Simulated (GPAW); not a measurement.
# HfS (P-6m2) in GPAW: a series of runs

Aim: see how the results for HfS move with the level of theory and the settings. Levels: LDA, PBE+U. Tasks: single point.

Everything below comes from runs of GPAW 26.7.0. Logs are shortened: lines on timing, memory, paths and dates and some standing lists are left out, and cuts for length are marked. The log counts tension as positive stress, the text compression.

## Step 1: Starting point

Symmetry: P-6m2, No. 187, hexagonal system. The conventional cell has a = 3.385 Å, b = 3.385 Å, c = 3.429 Å, α = 90.00°, β = 90.00°, γ = 120.00°. Hf (site symmetry -6m2) has 6 S at 2.60 Å as nearest neighbours. S (site symmetry -6m2) is surrounded by 6 Hf at 2.60 Å.

The cell comes from a database or a generator and needn't be the stable form of this composition.

## Step 2: Single point, LDA

File run.py:

```python
from ase.dft.bandgap import bandgap
from ase.io import read, write
from ase.units import GPa
from gpaw import GPAW, PW

atoms = read('POSCAR')

calc = GPAW(mode=PW(400),
            xc='LDA',
            kpts={'size': (7, 7, 6), 'gamma': True},
            occupations={'name': 'fermi-dirac', 'width': 0.05},
            nbands=19,
            maxiter=120,
            txt='gpaw.txt')
atoms.calc = calc
energy = atoms.get_potential_energy()
forces = atoms.get_forces()
stress = atoms.get_stress()
calc.write('gs.gpw')
write('result.traj', atoms)
print(f'Energy: {energy:.6f} eV')
print('Forces (eV/A):')
print(forces.round(4))
print('Stress (GPa):', (stress / GPa).round(3))
print('Fermi level:', round(calc.get_fermi_level(), 4), 'eV')
print(f'Gap: {bandgap(calc)[0]:.4f} eV, direct: {bandgap(calc, direct=True)[0]:.4f} eV')
```

File POSCAR:

```
HfS
1.0
    3.3851959966      0.0000000000      0.0000000000
   -1.6925979983      2.9316657298      0.0000000000
    0.0000000000      0.0000000000      3.4292359600
Hf S
1 1
Direct
    0.0000000000      0.0000000000      0.0000000000
    0.6666666667      0.3333333333      0.5000000000
```

Potentials or basis: the program's PAW data sets (release 1.2.1) made for this functional, pw.

Run with:

```console
$ OMP_NUM_THREADS=1 python run.py
```

gpaw.txt:

```text
__  _  _
 | _ |_)|_||  |
 |__||  | ||/\| - 26.7.0

Input parameters:
  mode=PW(ecut=400.0),
  kpts=MonkhorstPack(size=(7, 7, 6), gamma=True),
  maxiter=120,
  nbands=19,
  occupations=Occupations(name='fermi-dirac', width=0.05),
  xc=XC(name='LDA')

Diagonalizing LCAO Hamiltonian
Converting LCAO to pw mode

            S

       Hf

Atoms  # Å, Bohr magnetons
|   | symbol |        x |        y |        z |    initial magnetic moments |
|---|--------|----------|----------|----------|-----------------------------|
| 0 |     Hf | 0.000000 | 0.000000 | 0.000000 | ( 0.0000,  0.0000,  0.0000) |
| 1 |      S | 1.692598 | 0.977222 | 1.714618 | ( 0.0000,  0.0000,  0.0000) |

Unit cell  # Å
| periodic |         x |        y |        z |  lengths |     angles |
|----------|-----------|----------|----------|----------|------------|
|      yes |  3.385196 | 0.000000 | 0.000000 | 3.385196 |  90.000000 |
|      yes | -1.692598 | 2.931666 | 0.000000 | 3.385196 |  90.000000 |
|      yes |  0.000000 | 0.000000 | 3.429236 | 3.429236 | 120.000000 |

Number of symmetries: 12
Symmetry operations  # r_c * U_cc + t_c -> r_c
|    | kind |            matrix            |
|----|------|------------------------------|
|  0 |  σ   |  1, 1, 0,  0,-1, 0,  0, 0, 1 |
|  1 |  C2  |  1, 1, 0,  0,-1, 0,  0, 0,-1 |
|  2 |  E   |  1, 0, 0,  0, 1, 0,  0, 0, 1 |
|  3 |  σ   |  1, 0, 0,  0, 1, 0,  0, 0,-1 |
|  4 |  C3  |  0, 1, 0, -1,-1, 0,  0, 0, 1 |
|  5 |  S3  |  0, 1, 0, -1,-1, 0,  0, 0,-1 |
|  6 |  σ   |  0,-1, 0, -1, 0, 0,  0, 0, 1 |
|  7 |  C2  |  0,-1, 0, -1, 0, 0,  0, 0,-1 |
|  8 |  σ   | -1, 0, 0,  1, 1, 0,  0, 0, 1 |
|  9 |  C2  | -1, 0, 0,  1, 1, 0,  0, 0,-1 |
| 10 |  C3  | -1,-1, 0,  1, 0, 0,  0, 0, 1 |
| 11 |  S3  | -1,-1, 0,  1, 0, 0,  0, 0,-1 |

BZ-sampling:
  Number of BZ points: 294
  Number of IBZ points: 32

  Monkhorst-Pack size: [7, 7, 6]
  Monkhorst-Pack shift: [0.0, 0.0, 0.08333333333333333]

K-points  # in reciprocal-cell coordinates
|     |                                coordinates |     weight |
|-----|--------------------------------------------|------------|
|   0 | (  0.00000000,   0.00000000,   0.00000000) | 0.00340136 |
|   1 | (  0.00000000,   0.00000000,   0.16666667) | 0.00680272 |
|   2 | (  0.00000000,   0.00000000,   0.33333333) | 0.00680272 |
|   3 | (  0.00000000,   0.00000000,   0.50000000) | 0.00340136 |
|   4 | (  0.14285714,   0.00000000,   0.00000000) | 0.02040816 |
|   5 | (  0.14285714,   0.00000000,   0.16666667) | 0.04081633 |
|   6 | (  0.14285714,   0.00000000,   0.33333333) | 0.04081633 |
|   7 | (  0.14285714,   0.00000000,   0.50000000) | 0.02040816 |
|   8 | (  0.28571429,  -0.14285714,   0.00000000) | 0.02040816 |
|   9 | (  0.28571429,  -0.14285714,   0.16666667) | 0.04081633 |
| ... |                                            |            |
|  31 | (  0.42857143,   0.42857143,   0.50000000) | 0.02040816 |

Plane wave coefficients: 636
Cutoff: 400.0 eV

Spin-components: 1 (collinear spins)
Bands:           19
Projectors:      11
Spin-degeneracy: 2
Datatype:        complex128

Parallelization:
  kpt:    1
  domain: 1
  band:   1

Density:
  Valence electrons: 18.0
  Components: 1
  Grid points: [16 16 16]
  Charge: 0.0  # |e|

Potential:
  Grid points: [16 16 16]

species:
  Hf:
    name:    Hafnium
    Z:       72.0
    valence: 12
    core:    60
    charge:  0.0  # [|e|]
    compensation charges:
      type: gauss
      rc: 0.41  # [Å]
      lmax: 2
    cutoffs:
      filter: 2.36  # [Å]
      core: 4.02  # [Å]
    projectors
    | kind |    occ | energy [eV] | rcut [Å] |
    |------|--------|-------------|----------|
    |   5s |  2.000 |     -66.988 |    1.397 |
    |   6s |  2.000 |      -5.250 |    1.397 |
    |   5p |  6.000 |     -35.740 |    1.307 |
    |   6p |  0.000 |      -1.470 |    1.307 |
    |   5d |  2.000 |      -2.880 |    1.334 |
    |    d |        |      24.331 |    1.334 |

    Using partial waves for Hf as LCAO basis

  S:
    name:    Sulfur
    Z:       16.0
    valence: 6
    core:    10
    charge:  0.0  # [|e|]
    compensation charges:
      type: gauss
      rc: 0.24  # [Å]
      lmax: 2
    cutoffs:
      filter: 1.77  # [Å]
      core: 1.66  # [Å]
    projectors
    | kind |    occ | energy [eV] | rcut [Å] |
    |------|--------|-------------|----------|
    |   3s |  2.000 |     -17.278 |    0.974 |
    |   3p |  4.000 |      -7.106 |    0.979 |
    |    s |        |       9.933 |    0.974 |
    |    p |        |      20.105 |    0.979 |
    |    d |        |       0.000 |    0.900 |

    Using partial waves for S as LCAO basis

Reference energy: -420465.912432  # eV

eigensolver:
  PPCG
  Converge bands: occupied
  niter=2

density mixing:
  MSR1-Mixer
  Pratt-step length: 0.05
  Maximum mixing coefficient: 0.75
  Old densities: 10
  SVD Regularization: 0.005
  Good broyden scale: 1.0
  Trust region scale: 1.0
  Backstep threshold: 4.0
  History deletion threshold: 6.0
  Fourier metric: weight=20.0, sigma=0.015

occupation numbers:
  Fermi-Dirac:
    width: 0.0500  # eV

poisson solver:
  ecut: 3200.0  # eV

xc functional:
  name: None

convergence criteria:
- Maximum [total energy] change in last 3 cyles: 0.0005 eV / valence electron
- Maximum integral of absolute [dens]ity change: 0.0001 electrons / valence electron
- Maximum integral of absolute [eigenst]ate change: 4e-08 eV^2 / valence electron
maximum number of iterations: 120

SCF iterations
|iter     | |      energy | eigst |  dens |
|---------|-|-------------|-------|-------|
|iter:   1| |  -16.477479 | +0.15 |       |
|iter:   2| |  -16.465830 | -2.04 | -1.30 |
|iter:   3| |  -16.395761 | -2.18 | -1.33 |
|iter:   4| |  -16.400287 | -3.41 | -1.86 |
|iter:   5| |  -16.400849c| -4.13 | -2.31 |
|iter:   6| |  -16.400856c| -5.46 | -3.04 |
|iter:   7| |  -16.400856c| -7.07 | -3.77 |
|iter:   8| |  -16.400856c| -7.56c| -4.44c|

Converged in 8 steps
Energy contributions relative to reference atoms: (reference = -420465.912432)

Energy contributions:
  Kinetic:          10.049034
  Coulomb:          -9.195425
  Zero:             -0.459716
  External:          0.000000
  Xc:              -16.792886
  Entropy:          -0.003727
  Spinorbit:         0.000000
  ----------------------------
  Free energy:     -16.402719
  Extrapolated:    -16.400856

dipole moment: (-4.515246, -11.581758, -12.447578)  # |e|*Ang

Fermi level: 11.425
Eigenvalues  # (at kpt = [0.000, 0.000, 0.000])
| band index |      eig [eV] | occ [0-2] |
|------------|---------------|-----------|
|          0 |       -51.054 |     2.000 |
|          1 |       -20.018 |     2.000 |
|          2 |       -19.751 |     2.000 |
|          3 |       -19.751 |     2.000 |
|          4 |        -4.851 |     2.000 |
|          5 |         7.386 |     2.000 |
|          6 |         7.386 |     2.000 |
|          7 |         7.604 |     2.000 |
|          8 |         8.248 |     2.000 |
|          9 |        12.916 |     0.000 |
|         10 |        13.841 |     0.000 |
|         11 |        13.841 |     0.000 |
|         12 |        14.294 |     0.000 |
|         13 |        14.294 |     0.000 |
|         14 |        19.000 |     0.000 |
|         15 |        19.510 |     0.000 |
|         16 |        19.510 |     0.000 |
|        ... |               |           |
|         18 |        23.543 |     0.000 |

No gap
No difference between direct/indirect transitions

Forces  # eV/Ang
|       x |       y |       z |
|---------|---------|---------|
| 0.00000 | 0.00000 | 0.00000 |  # Hf   0
| 0.00000 | 0.00000 | 0.00000 |  # S    1

Stress tensor  # eV/Ang^3
|        x |        y |        z |
|----------|----------|----------|
| 0.041527 | 0.000000 | 0.000000 |
| 0.000000 | 0.041527 | 0.000000 |
| 0.000000 | 0.000000 | 0.050331 |

# Writing to gs.gpw (mode='')
```

Wall time 6.3 s (1 thread of Arm Neoverse V1, shared host); peak memory 0.13 GiB.

The run converged, but some of its settings lie outside the range that counts as converged, so its numbers aren't taken as properties of the crystal.

Results:

```yaml
Free_energy: -16.4027 eV
Pressure: -7.1 GPa
Band_gap_on_the_k_mesh: none (metal or under the smearing width)
```

Caveat: the cutoff is short for stress and forces, so pressures can be off by a GPa or more.

## Step 3: Single point, PBE+U

run.py: that of step 2 with these lines changed.

```diff
@@ -7,6 +7,7 @@
 
-calc = GPAW(mode=PW(400),
-            xc='LDA',
+calc = GPAW(mode=PW(500),
+            xc='PBE',
             kpts={'size': (7, 7, 6), 'gamma': True},
             occupations={'name': 'fermi-dirac', 'width': 0.05},
+            setups={'Hf': ':d,4.5'},
             nbands=19,
```

POSCAR is that of step 2.

Potentials or basis: GPAW PAW data sets (gpaw-data 1.2.1), pw.

Run with:

```console
$ OMP_NUM_THREADS=1 python run.py
```

gpaw.txt:

```text
__  _  _
 | _ |_)|_||  |
 |__||  | ||/\| - 26.7.0

Input parameters:
  mode=PW(ecut=500.0),
  kpts=MonkhorstPack(size=(7, 7, 6), gamma=True),
  maxiter=120,
  nbands=19,
  occupations=Occupations(name='fermi-dirac', width=0.05),
  setups={'Hf': ':d,4.5'},
  xc=XC(name='PBE')

Diagonalizing LCAO Hamiltonian
Converting LCAO to pw mode

            S

       Hf

Atoms  # Å, Bohr magnetons
|   | symbol |        x |        y |        z |    initial magnetic moments |
|---|--------|----------|----------|----------|-----------------------------|
| 0 |     Hf | 0.000000 | 0.000000 | 0.000000 | ( 0.0000,  0.0000,  0.0000) |
| 1 |      S | 1.692598 | 0.977222 | 1.714618 | ( 0.0000,  0.0000,  0.0000) |

Unit cell  # Å
| periodic |         x |        y |        z |  lengths |     angles |
|----------|-----------|----------|----------|----------|------------|
|      yes |  3.385196 | 0.000000 | 0.000000 | 3.385196 |  90.000000 |
|      yes | -1.692598 | 2.931666 | 0.000000 | 3.385196 |  90.000000 |
|      yes |  0.000000 | 0.000000 | 3.429236 | 3.429236 | 120.000000 |

Number of symmetries: 12
Symmetry operations  # r_c * U_cc + t_c -> r_c
|    | kind |            matrix            |
|----|------|------------------------------|
|  0 |  σ   |  1, 1, 0,  0,-1, 0,  0, 0, 1 |
|  1 |  C2  |  1, 1, 0,  0,-1, 0,  0, 0,-1 |
|  2 |  E   |  1, 0, 0,  0, 1, 0,  0, 0, 1 |
|  3 |  σ   |  1, 0, 0,  0, 1, 0,  0, 0,-1 |
|  4 |  C3  |  0, 1, 0, -1,-1, 0,  0, 0, 1 |
|  5 |  S3  |  0, 1, 0, -1,-1, 0,  0, 0,-1 |
|  6 |  σ   |  0,-1, 0, -1, 0, 0,  0, 0, 1 |
|  7 |  C2  |  0,-1, 0, -1, 0, 0,  0, 0,-1 |
|  8 |  σ   | -1, 0, 0,  1, 1, 0,  0, 0, 1 |
|  9 |  C2  | -1, 0, 0,  1, 1, 0,  0, 0,-1 |
| 10 |  C3  | -1,-1, 0,  1, 0, 0,  0, 0, 1 |
| 11 |  S3  | -1,-1, 0,  1, 0, 0,  0, 0,-1 |
[... 133 lines left out ...]
maximum number of iterations: 120

SCF iterations
|iter     | |      energy | eigst |  dens |
|---------|-|-------------|-------|-------|
|iter:   1| |  -11.034534 | +0.19 |       |
|iter:   2| |  -10.966655 | -1.99 | -1.14 |
|iter:   3| |  -10.693568 | -1.58 | -1.17 |
|iter:   4| |  -10.704907 | -2.80 | -1.72 |
|iter:   5| |  -10.710306 | -3.62 | -2.11 |
|iter:   6| |  -10.711025c| -4.68 | -2.78 |
|iter:   7| |  -10.711126c| -5.92 | -3.40 |
|iter:   8| |  -10.711149c| -6.55 | -3.82 |
|iter:   9| |  -10.711150c| -7.81c| -4.46c|

Converged in 9 steps
Energy contributions relative to reference atoms: (reference = -420743.735173)

Energy contributions:
  Kinetic:          14.283905
  Coulomb:         -13.391392
  Zero:             -0.322945
  External:          0.000000
  Xc:              -11.280182
  Entropy:          -0.001073
  Spinorbit:         0.000000
  ----------------------------
  Free energy:     -10.711686
  Extrapolated:    -10.711150

dipole moment: (-4.564046, -11.567466, -12.459756)  # |e|*Ang

Fermi level: 12.755
Eigenvalues  # (at kpt = [0.000, 0.000, 0.000])
| band index |      eig [eV] | occ [0-2] |
|------------|---------------|-----------|
|          0 |       -51.544 |     2.000 |
|          1 |       -20.408 |     2.000 |
|          2 |       -20.154 |     2.000 |
|          3 |       -20.154 |     2.000 |
|          4 |        -4.367 |     2.000 |
|          5 |         8.091 |     2.000 |
[... 9 lines left out ...]
|         15 |        20.205 |     0.000 |
|         16 |        20.205 |     0.000 |
|        ... |               |           |
|         18 |        24.142 |     0.000 |

No gap
No difference between direct/indirect transitions

Forces  # eV/Ang
|        x |       y |       z |
|----------|---------|---------|
| -0.00000 | 0.00000 | 0.00000 |  # Hf   0
|  0.00000 | 0.00000 | 0.00000 |  # S    1

Stress tensor  # eV/Ang^3
|         x |         y |         z |
|-----------|-----------|-----------|
| -0.082650 |  0.000000 |  0.000000 |
|  0.000000 | -0.082650 |  0.000000 |
|  0.000000 |  0.000000 | -0.102353 |

# Writing to gs.gpw (mode='')
```

stdout:

```text
Energy: -10.711150 eV
Forces (eV/A):
[[-0.  0.  0.]
 [ 0.  0.  0.]]
Stress (GPa): [-13.242 -13.242 -16.399   0.      0.      0.   ]
Fermi level: 12.7548 eV
Gap: 0.0000 eV, direct: 0.0000 eV
```

It took 13 s on 1 thread of Arm Neoverse V1, shared host; peak memory 0.16 GiB.

What came out:

```
Free energy            : -10.7117 eV
Pressure               : 14.3 GPa
Band gap on the k mesh : none (metal or under the smearing width)
```

Stress tensor (GPa, compression positive):
```
13.24  0.00  0.00
 0.00 13.24  0.00
 0.00  0.00 16.40
```

Caveat: the cutoff is short for stress and forces, so pressures can be off by a GPa or more; U without spin polarisation on a metal has little footing. The run has no spin-orbit coupling, so splittings on Hf are missing.
